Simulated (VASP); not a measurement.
# NdH2 (Fm-3m) in VASP: notebook

The runs below take NdH2 through single point, with PBE.

Program: VASP 6.6.1. These are calculated values, not measurements. Logs are shortened: lines on timing, memory, paths and dates and some standing lists are left out, and cuts for length are marked.

**1. The structure**

It takes space group Fm-3m (No. 225, cubic). The conventional cell has a = 5.452 Å, b = 5.452 Å, c = 5.452 Å, α = 90.00°, β = 90.00°, γ = 90.00°. Nd (site symmetry m-3m) is surrounded by 8 H at 2.36 Å. Around H (site symmetry -43m) lie 4 Nd at 2.36 Å.

**2. Single point, PBE, collinear spin, typed start (parallel moments scaled by 0.2, plain SCF)**

INCAR

```
SYSTEM = NdH2
PREC = Accurate ; ENCUT = 520
EDIFF = 1E-6 ; ISMEAR = -1
SIGMA = 0.1 ; LREAL = .False.
LASPH = .True. ; NELM = 150
ALGO = Fast ; ISIF = 2
LWAVE = .False. ; LCHARG = .False.
ISPIN = 2 ; MAGMOM = 0.6 0.6 0 0 0 0
LORBIT = 11 ; LMAXMIX = 6
GGA = PE ; NBANDS = 29
```

KPOINTS

```
Automatic mesh
0
Gamma
  6 6 3
  0 0 0
```

POSCAR

```
NdH2
1.0
    0.0000000000      2.7260000000      2.7260000000
    2.7260000000      0.0000000000      2.7260000000
    5.4520000000      5.4520000000      0.0000000000
Nd H
2 4
Direct
    0.0000000000      0.0000000000      0.0000000000
    0.0000000000      0.0000000000      0.5000000000
    0.2500000000      0.2500000000      0.1250000000
    0.2500000000      0.2500000000      0.6250000000
    0.7500000000      0.7500000000      0.3750000000
    0.7500000000      0.7500000000      0.8750000000
```

Potentials or basis: VASP PAW PBE potentials, release 64 (Nd, H).

Launch:

```
$ cat potpaw_PBE.64/Nd/POTCAR potpaw_PBE.64/H/POTCAR > POTCAR
$ mpirun -np 1 vasp_std > vasp.out
```

OUTCAR:

```text
SYSTEM = NdH2
   PREC = Accurate
   ENCUT = 520
   EDIFF = 1E-6
   ISMEAR = -1
   LREAL = .False.
   LASPH = .True.
   NELM = 150
   ISIF = 2
   ISPIN = 2
   LORBIT = 11
   GGA = PE

 ion  position               nearest neighbor table
   1  0.000  0.000  0.000-
   2  0.000  0.000  0.500-
   3  0.250  0.250  0.125-
   4  0.250  0.250  0.625-
   5  0.750  0.750  0.375-
   6  0.750  0.750  0.875-

  LATTYP: Found a trigonal (rhomboedric) cell.
 ALAT       =     6.6773090388
 COS(alpha) =     0.8333333333

  Lattice vectors:

 A1 = (   5.4520000000,   2.7260000000,  -2.7260000000)
 A2 = (   2.7260000000,   2.7260000000,  -5.4520000000)
 A3 = (   2.7260000000,   5.4520000000,  -2.7260000000)

Analysis of symmetry for initial positions (statically):
=====================================================================
 Subroutine PRICEL returns following result:

  LATTYP: Found a face centered cubic cell.
 ALAT       =     5.4520000000
[... 12 lines left out ...]
 Subroutine GETGRP returns: Found 12 space group operations
 (whereof 12 operations were pure point group operations)
 out of a pool of 12 trial point group operations.

The static configuration has the point symmetry D_3d.

Analysis of symmetry for dynamics (positions and initial velocities):
=====================================================================
 Subroutine PRICEL returns following result:

  LATTYP: Found a face centered cubic cell.
 ALAT       =     5.4520000000
[... 12 lines left out ...]
 Subroutine GETGRP returns: Found 12 space group operations
 (whereof 12 operations were pure point group operations)
 out of a pool of 12 trial point group operations.

The dynamic configuration has the point symmetry D_3d.

Analysis of structural, dynamic, and magnetic symmetry:
=====================================================================
 Subroutine PRICEL returns following result:
[... 158 lines left out ...]
   AEXX    =    0.0000 exact exchange contribution
   IVDW    =     0    specifies the selected vdW correction
   LEPSILON=     F    determine dielectric tensor
   LRPA    =     F    only Hartree local field effects (RPA)
 spin polarized calculation
 RMM-DIIS sequential band-by-band and
  energy-cutoff  :      520.00
  volume of cell :       81.03
 maximum number of plane-waves:      2210
 NGX is ok and might be reduce to    30
   NGX = 15   NGY = 15   NGZ = 29

 number of electron      31.9999999 magnetization       1.8364668

 number of electron      31.9999998 magnetization     -10.1256367

 number of electron      31.9999998 magnetization      -7.2210324

 Free energy of the ion-electron system (eV)
  ---------------------------------------------------
  ext. energy  EPLUGINS =         0.00000000
  ---------------------------------------------------
  free energy    TOTEN  =       -29.99791982 eV

  energy without entropy =      -29.70926688  energy(sigma->0) =      -29.85359335

 E-fermi :   4.0543     XC(G=0):  -9.8403

 val. band max:        4.0402248376   @ k =  -0.3333   0.1667   0.0000
 cond. band min:       4.0773766777   @ k =   0.1667   0.0000   0.0000
 fundamental gap:      0.0371518401
 Fermi energy:         4.0543002020

 spin component 1

 k-point     1 :       0.0000    0.0000    0.0000
  band No.  band energies     occupation
      1     -31.6912      1.00000
      2     -31.6011      1.00000
      3     -13.8526      1.00000
      4     -13.0076      1.00000
      5     -13.0076      1.00000
      6     -12.8956      1.00000
[... 485 lines left out ...]
     27       6.7798      0.00000
     28       6.8088      0.00000
 Fermi energy:         4.0543002020

 spin component 2

 k-point     1 :       0.0000    0.0000    0.0000
  band No.  band energies     occupation
      1     -33.2103      1.00000
      2     -33.1319      1.00000
      3     -14.9223      1.00000
      4     -14.1726      1.00000
      5     -14.1726      1.00000
      6     -14.0731      1.00000
[... 485 lines left out ...]
     27       4.5381      0.00786
     28       4.5835      0.00501
 [bands above 28 left out]

------------------------ aborting loop because EDIFF is reached ----------------------------------------

  FORCE on cell =-STRESS in cart. coord.  units (eV):
  Direction    XX          YY          ZZ          XY          YZ          ZX
  --------------------------------------------------------------------------------------
  -------------------------------------------------------------------------------------
  Total        2.1288473      2.1288473      2.1288473      0.0003598     -0.0003598     -0.0003598
  in kB       42.0937431     42.0937431     42.0937431      0.0071147     -0.0071147     -0.0071147
  external PRESSURE =      42.0937431 kB  Pullay stress =       0.0000000 kB

 VOLUME and BASIS-vectors are now :
 -----------------------------------------------------------------------------
  energy-cutoff  :      520.00
  volume of cell :       81.03
      direct lattice vectors                 reciprocal lattice vectors
     0.000000000  2.726000000  2.726000000    -0.183418929  0.183418929  0.183418929
     2.726000000  0.000000000  2.726000000     0.183418929 -0.183418929  0.183418929
     5.452000000  5.452000000  0.000000000     0.091709464  0.091709464 -0.091709464

 POSITION                                       TOTAL-FORCE (eV/Angst)
 -----------------------------------------------------------------------------------
      0.00000      0.00000      0.00000         0.000000      0.000000     -0.000000
      2.72600      2.72600      0.00000         0.000000      0.000000     -0.000000
      1.36300      1.36300      1.36300         0.000161      0.000161     -0.000161
      4.08900      4.08900      1.36300         0.000161      0.000161     -0.000161
      4.08900      4.08900      4.08900        -0.000161     -0.000161      0.000161
      6.81500      6.81500      4.08900        -0.000161     -0.000161      0.000161
 -----------------------------------------------------------------------------------
    total drift:                                0.000000      0.000000      0.000000

  FREE ENERGIE OF THE ION-ELECTRON SYSTEM (eV)
  ---------------------------------------------------
  free  energy   TOTEN  =       -29.9979198181 eV

  energy  without entropy=      -29.7092668799  energy(sigma->0) =      -29.85359335

 total charge

# of ion       s       p       d       f       tot
--------------------------------------------------
    1        1.990   5.463   0.453   3.249  11.155
    2        1.990   5.463   0.453   3.249  11.155
    3        0.555   0.005   0.000   0.000   0.560
    4        0.555   0.005   0.000   0.000   0.560
    5        0.555   0.005   0.000   0.000   0.560
    6        0.555   0.005   0.000   0.000   0.560
--------------------------------------------------
tot          6.200  10.946   0.907   6.498  24.551

 magnetization (x)

# of ion       s       p       d       f       tot
--------------------------------------------------
    1        0.014   0.112  -0.086  -3.186  -3.146
    2        0.014   0.112  -0.086  -3.186  -3.146
    3        0.016  -0.002   0.000   0.000   0.014
    4        0.016  -0.002   0.000   0.000   0.014
    5        0.016  -0.002   0.000   0.000   0.014
    6        0.016  -0.002   0.000   0.000   0.014
--------------------------------------------------
tot          0.089   0.219  -0.172  -6.372  -6.236
```

Wall time 12 min (1 thread of Intel Xeon Platinum 8559C (Emerald Rapids), shared host); peak memory 0.31 GiB.

Results:

```
Free energy                                           : -29.9979 eV
Pressure                                              : 4.2 GPa
Band gap on the k mesh                                : none (metal or under the smearing width)
Net moment                                            : -7.22 μB per cell
Site moments                                          : Nd -3.15; H +0.01 μB
Valence electrons inside the program's atomic spheres : Nd 11.15; H 0.56
```

Levels at points of the mesh, in eV from the Fermi level:
Spin up:
| k point | band 9 | band 10 | band 11 | band 12 | band 13 | band 14 | band 15 | band 16 |
| --- | --- | --- | --- | --- | --- | --- | --- | --- |
| (0.00, 0.00, 0.00) | -6.62 | -5.23 | -2.51 | -1.97 | 1.71 | 1.71 | 1.71 | 1.83 |
| (0.50, 0.00, 0.00) | -5.23 | -4.70 | -2.55 | -2.51 | -1.07 | 1.83 | 1.83 | 1.83 |
Spin down:
```tsv
k point	band 16	band 17	band 18	band 19	band 20	band 21	band 22	band 23	band 24	band 25
(0.00, 0.00, 0.00)	-0.33	-0.32	-0.17	-0.16	0.46	0.46	0.70	0.70	0.71	1.23
(0.50, 0.00, 0.00)	-0.33	-0.17	-0.17	-0.17	-0.16	0.10	0.45	0.46	0.46	0.46
```

Caveat: the magnetic or orbital state may not be the lowest; spin-orbit coupling is left out, which moves the levels of the heavy elements; without U or exact exchange the f levels are misplaced, which can close gaps and shift moments and volumes. The state reached can hang on the start; a lower one may exist.

**3. Single point, PBE, collinear spin, typed start**

INCAR

```
SYSTEM = NdH2
ALGO = Normal
EDIFF = 1E-7
ENCUT = 520
GGA = PE
ISIF = 2
ISMEAR = -1
ISPIN = 2
LASPH = .True.
LCHARG = .True.
LELF = .True.
LMAXMIX = 6
LORBIT = 11
LREAL = .False.
LVHAR = .True.
LWAVE = .False.
MAGMOM = 0.6 0.6 0 0 0 0
NBANDS = 29
NELM = 150
PREC = Accurate
SIGMA = 0.1
```

KPOINTS

```
k-points
0
Gamma
  6 6 3
  0 0 0
```

POSCAR is that of step 2.

Potentials or basis: VASP PAW PBE potentials, release 64 (Nd, H).

Launch:

```
$ cat potpaw_PBE.64/Nd/POTCAR potpaw_PBE.64/H/POTCAR > POTCAR
$ mpirun -np 1 vasp_std > vasp.out
```

It took 2.8 min on 1 thread of Intel Xeon Platinum 8559C (Emerald Rapids), shared host; peak memory 0.29 GiB.

The run converged. Its results:

```
Free energy                                           : -30.5474 eV
Pressure                                              : 1.9 GPa
Band gap on the k mesh                                : none (metal or under the smearing width)
Net moment                                            : 7.34 μB per cell
Site moments                                          : Nd +3.13; H -0.01 μB
Valence electrons inside the program's atomic spheres : Nd 11.13; H 0.56
```

Levels at points of the mesh, in eV from the Fermi level:
Spin up:
| k point | band 17 | band 18 | band 19 | band 20 | band 21 | band 22 |
| --- | --- | --- | --- | --- | --- | --- |
| (0.00, 0.00, 0.00) | -0.33 | -0.32 | 0.07 | 0.20 | 0.20 | 0.20 |
| (0.50, 0.00, 0.00) | -0.52 | -0.52 | -0.32 | 0.07 | 0.37 | 0.37 |
Spin down:
| k point | band 9 | band 10 | band 11 | band 12 | band 13 | band 14 | band 15 | band 16 |
| --- | --- | --- | --- | --- | --- | --- | --- | --- |
| (0.00, 0.00, 0.00) | -6.44 | -5.05 | -2.38 | -1.92 | 1.65 | 1.83 | 1.83 | 1.83 |
| (0.50, 0.00, 0.00) | -5.05 | -4.52 | -2.41 | -2.38 | -0.88 | 1.65 | 2.01 | 2.01 |

Caveat: the magnetic or orbital state may not be the lowest; spin-orbit coupling is left out, which moves the levels of the heavy elements; without U or exact exchange the f levels are misplaced, which can close gaps and shift moments and volumes. The state reached can hang on the start; a lower one may exist.
